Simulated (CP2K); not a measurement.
AgBr:

```
Ag Br
1.0
     3.60407    0.00000    0.00000
     0.00000    3.60407    0.00000
     0.00000    0.00000    3.60407
Ag Br
1 1
Direct
  0.00000 0.00000 0.00000
  0.50000 0.50000 0.50000
```

Measurements of this composition are mostly on another form, of space group No. 225.

Base run:

- Program: CP2K 2026.2
- Functional: RPBE
- Potentials or basis: POTENTIAL_UZH Ag GTH-PBE-q11, Br GTH-PBE-q7; TZVP-MOLOPT-PBE-GTH basis
- Density cutoff: 6123 eV
- k mesh: 7 × 7 × 7
- Occupations: gaussian, width 0.1 eV
- Spin: no spin polarisation

Its results: band gap on the k mesh 0.28 eV, indirect (least direct gap 1.50 eV); pressure 2.3 GPa.

The run is repeated on the same cell with these changes: functional from RPBE to PBE; occupations from gaussian, width 0.1 eV to gaussian, width 0.05 eV. What comes out?

Band gap on the k mesh 0.13 eV, indirect (least direct gap 1.38 eV); pressure -0.1 GPa.

Caveats: an odd mesh through Γ misses points on the zone boundary, where band edges often lie; the basis of atomic orbitals isn't converged, which shifts pressures, moduli and gaps; the potentials were made for another functional, which shifts forces and pressure (some runs).

Wall time of the runs with 2 atoms in the input: PBE single point, 29 s; RPBE single point, 32 s. They ran on one thread of Intel Xeon Platinum 8375C (Ice Lake). Launch command: `OMP_NUM_THREADS=1 cp2k.psmp -i agbr_scf.inp -o agbr_scf.out`. Each time covers all that its run computed. The hosts were shared with other jobs.
